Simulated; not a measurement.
**How much do the gradients of LiZnBO₃ depend on the method?**

Cell: a computed structure from the Materials Project (it need not be an observed phase), taken as it stands.

```yaml
crystal:
  lattice:
    - [5.06329, 0.00000, 0.00000]
    - [2.53066, 4.38766, 0.00000]
    - [0.11502, -0.06114, 11.50253]
  atoms:
    - { symbol: Li, position: [0.64467, 0.34813, 0.46763] }
    - { symbol: Li, position: [0.65050, 0.36896, 0.28306] }
    - { symbol: Li, position: [0.32858, 0.64047, 0.68616] }
    - { symbol: Li, position: [0.34342, 0.64912, 0.06434] }
    - { symbol: Zn, position: [0.99805, 0.33087, 0.66032] }
    - { symbol: Zn, position: [0.32009, 0.01901, 0.87709] }
    - { symbol: Zn, position: [0.99527, 0.67723, 0.37452] }
    - { symbol: Zn, position: [0.69562, 0.98467, 0.09082] }
    - { symbol: B, position: [0.99176, 0.66964, 0.87420] }
    - { symbol: B, position: [0.32767, 0.01100, 0.37477] }
    - { symbol: B, position: [0.67152, 0.98039, 0.62948] }
    - { symbol: B, position: [0.01484, 0.33270, 0.12062] }
    - { symbol: O, position: [0.98321, 0.41328, 0.83482] }
    - { symbol: O, position: [0.58635, 0.04436, 0.36564] }
    - { symbol: O, position: [0.65687, 0.26327, 0.62544] }
    - { symbol: O, position: [0.73317, 0.34484, 0.12521] }
    - { symbol: O, position: [0.94652, 0.71872, 0.60104] }
    - { symbol: O, position: [0.27330, 0.06124, 0.08938] }
    - { symbol: O, position: [0.72867, 0.92122, 0.91653] }
    - { symbol: O, position: [0.03648, 0.26907, 0.38288] }
    - { symbol: O, position: [0.26541, 0.66764, 0.87295] }
    - { symbol: O, position: [0.36077, 0.71987, 0.37548] }
    - { symbol: O, position: [0.41155, 0.96666, 0.65851] }
    - { symbol: O, position: [0.03071, 0.59266, 0.14911] }
```

Sites (sets of like atoms) are named by element and the number of their first atom in this list.

First run. Method: Kohn–Sham DFT, PBE, plane waves and PAW, scalar-relativistic, 420 eV cutoff, Γ-centred 5×5×2 k-points, Fermi–Dirac smearing 0.02 eV.

```
site  atom  V_zz (10²¹ V/m²)     η
 Zn5     5              4.58  0.10
 Zn6     6             12.63  0.12
  B9     9              2.66  0.08
 B10    10              2.44  0.01
 O13    13             -8.87  0.38
 O14    14              6.26  0.18
 O17    17              5.55  0.96
 O18    18              5.79  0.72
 O19    19             -8.35  0.41
 O20    20              6.34  0.04
 O21    21             -6.41  0.95
 O22    22              6.65  0.25
 O23    23              6.37  0.80
 O24    24             -6.20  0.88
```

Second run. The same atoms and settings, except that the functional is LDA.

(1) What does the second run give?

Answers

(1) 

```
site  atom   V_zz     η  change of V_zz
 Zn5     5   4.55  0.10           -0.03
 Zn6     6  12.62  0.12           -0.01
  B9     9   2.66  0.08            0.00
 B10    10   2.43  0.01           -0.01
 O13    13  -8.80  0.34           +0.07
 O14    14   6.00  0.19           -0.26
 O17    17  -5.31  0.99               –
 O18    18   5.52  0.77           -0.27
 O19    19  -8.25  0.36           +0.10
 O20    20   6.08  0.04           -0.26
 O21    21  -6.32  0.92           +0.09
 O22    22   6.41  0.25           -0.24
 O23    23   6.11  0.85           -0.26
 O24    24  -6.06  0.85           +0.14
```

The largest change of V_zz along a kept axis is on O18, from 5.79 to 5.52. In per cent, |V_zz| changes by -1 to 0 on Zn, 0 on B, -5 to -1 on O (all sites that start above 0.5, bar those whose gradient vanishes or changes sign or whose main axis turns by over 40°). On O17 the largest principal value lies along another axis in the second run, so the two V_zz can't be compared directly. The table leaves out 10 of the 24 sites, with |V_zz| up to 11.08; their tensors move by 0.32 at most along any direction. The statements above cover all sites.

For the first run: With these PAW files V_zz is typically within 2 to 3 % of all-electron values, but misses above 10 % occur on Li.
For the second run: At this cell the LDA pressure is -10 GPa, so with LDA the cell would shrink if it were relaxed. The largest force is 0.6 eV/Å, so the atoms aren't at the calculated equilibrium and relaxing them would move these values.

Cost: of two timed runs behind this (inputs of 24 atoms), the shorter took 1.7 min of wall time and the longer 1.8 min, on one thread of Arm Neoverse V2. Launch command: `dft run input.yaml --threads 1 --pin off --max-ram 2560MiB --backend cpu --events-out ev --progress --plain --runs-dir out`. The hosts were shared with other jobs. The program was a development build.
